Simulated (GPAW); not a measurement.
Runs of GPAW 26.7.0 on Fe3Ge. The structure is cubic, space group Fm-3m (No. 225). The conventional cell has a = 5.751 Å, b = 5.751 Å, c = 5.751 Å, α = 90.00°, β = 90.00°, γ = 90.00°. Around Ge (site symmetry m-3m) lie 8 Fe at 2.49 Å. Fe (site symmetry -43m) has 4 Ge at 2.49 Å and 4 Fe at 2.49 Å as nearest neighbours. Around Fe (site symmetry m-3m) lie 8 Fe at 2.49 Å. The cell comes from a database or a generator and needn't be the stable form of this composition.

| task | level | U | cell | k mesh | optimizer | fmax | max steps | convergence | band path | gap on the mesh (eV) | pressure (GPa) | moment (μB) | relaxed volume (Å³/atom) |
| --- | --- | --- | --- | --- | --- | --- | --- | --- | --- | --- | --- | --- | --- |
| relaxation of cell and atoms | PBEsol | - | relaxed | 7 × 7 × 7 | BFGS | 0.02 eV/Å | 60 | density=1e-05 forces=0.0001 | - | none | -0.1 | 5.13 | 11.30 |
| band structure | PBEsol+U | Fe d U = 8 eV | as given | 8 × 8 × 8 | - | - | - | - | GXWKGLUWLK,UX | - | 31.3 | 9.62 | - |
| relaxation of cell and atoms | PBEsol+D4 | - | relaxed | 7 × 7 × 7 | BFGS | 0.02 eV/Å | 60 | density=1e-05 forces=0.0001 | - | none | -0.1 | (b) | 11.14 |
| band structure | PBEsol+U | Fe d U = 1 eV | as given | 8 × 8 × 8 | - | - | - | - | GXWKGLUWLK,UX | - | (a) | 6.81 | - |
| relaxation of cell and atoms | PBEsol+D3(BJ)+ATM | - | relaxed | 7 × 7 × 7 | BFGS | 0.02 eV/Å | 60 | density=1e-05 forces=0.0001 | - | none | -0.1 | 5.07 | 11.09 |

Alike in all rows: potentials or basis PAW data sets generated in the run's folder for this functional, pw; spin collinear, ferromagnetic start; cutoff (eV) 600; smearing fermi-dirac 0.05 eV.

Problem. Estimate the missing entries.

Solution. (a) -2.8; (b) 5.09.

Caveats: each step starts from the last one's moments, so a moment once lost doesn't come back (some runs); the real-space grid changes only in steps as the cell moves (some runs); the U is typed as a test and isn't derived for this compound (some runs); pairwise dispersion overbinds metals, which lowers pressure and volume (some runs); the pressure on the cell as given is tens of GPa (some runs).

A k mesh can miss the band edges, and the runs leave out spin-orbit coupling on Ge.

A gap of «none» marks a metal or a gap under the smearing width.

Not every run made on this cell is shown here.

Timing: 5 timed runs behind this (inputs of 4 atoms) took 4.5 to 9.5 min of wall time each (median 5.6 min), on one thread of Arm Neoverse V1 or Intel Xeon Platinum 8259CL (Skylake/Cascade Lake). Of these: PBEsol+U band structure (2 runs), 4.5 to 4.6 min each; PBEsol cell relaxation, 5.6 min; PBEsol+D4 cell relaxation, 9.5 min. The times give a sense of scale, and aren't a controlled comparison. The hosts were shared, so the times are rough.
